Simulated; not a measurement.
This input for CoSn was spoiled on purpose:

```yaml
crystal:
  lattice:
    - [5.294548109939, 2.886745910728e-11, 0.0]
    - [-2.647274054995, 4.585213164752, 0.0]
    - [0.0, 0.0, 4.2318650051]
  atoms:
    - { symbol: Co, position: [0.0, 0.5, 0.0], spin: 1.5, spin_axis: [0.0, 0.0, 1.0] }
    - { symbol: Co, position: [0.5, 0.5, 0.0], spin: 1.5, spin_axis: [0.0, 0.0, 1.0] }
    - { symbol: Co, position: [0.5, 0.0, 0.0], spin: 1.5, spin_axis: [0.0, 0.0, 1.0] }
    - { symbol: Sn, position: [0.6666666666667, 0.3333333333333, 0.5] }
    - { symbol: Sn, position: [0.3333333333333, 0.6666666666667, 0.5] }
    - { symbol: Sn, position: [0.0, 0.0, 0.0] }
basis:
  ecutwfc: 420
  ecutrho_ratio: 4
kpoints:
  mp_gri: { grid: [6, 6, 8] }
hamiltonian:
  xc: pbe
scf:
  occupations: { method: gaussian, width: 0.05 }
  max_iter: 75
output:
  forces: true
  stress: true
magnetization:
  noncollinear: true
  spin_orbit: true
```

Launched as:
```sh
dft run input.yaml --threads 4 --pin off --max-ram 7168MiB --backend cpu --events-out ev --progress --plain --runs-dir out
```

**Question.** What is wrong with it?

**Answer.** A misspelt key. Against the sound input: kpoints.mp_grid: "mp_grid" → "mp_gri" (the cap on iterations is only a precaution).

What the program printed:

```
Error: YAML parse error: error: line 17 column 3: unknown field `mp_gri`, expected one of mp_grid, list, band_path, initial_grid, further_shifts
  --> <input>:17:3
   |
```

The input was refused before any iteration. It ran for 0.02 s on 4 threads of Arm Neoverse V2 (shared host), peak memory 0.021 GiB. The run before the change (PBE with spin–orbit coupling, 420 eV, 6×6×8 mesh) gave:

```tsv
run	P (GPa)	gap on the mesh (eV)	cell moment (μB)	largest force component (eV/Å)
sound	0.0	metal	0.00	0.000
```

The two runs also differ in their start: the sound one had the moments 0.05, 0.05, 0.05, 0.00, 0.00, 0.00 μB typed, and went on from the state of an earlier run.

The chain of runs began from a structure of the Materials Project database, expanded in volume; all values here are this work's own. Such entries can be computed or ordered models and not known phases.

Of that run: The starting moments died out; a magnetic state reached from other starts isn't excluded.
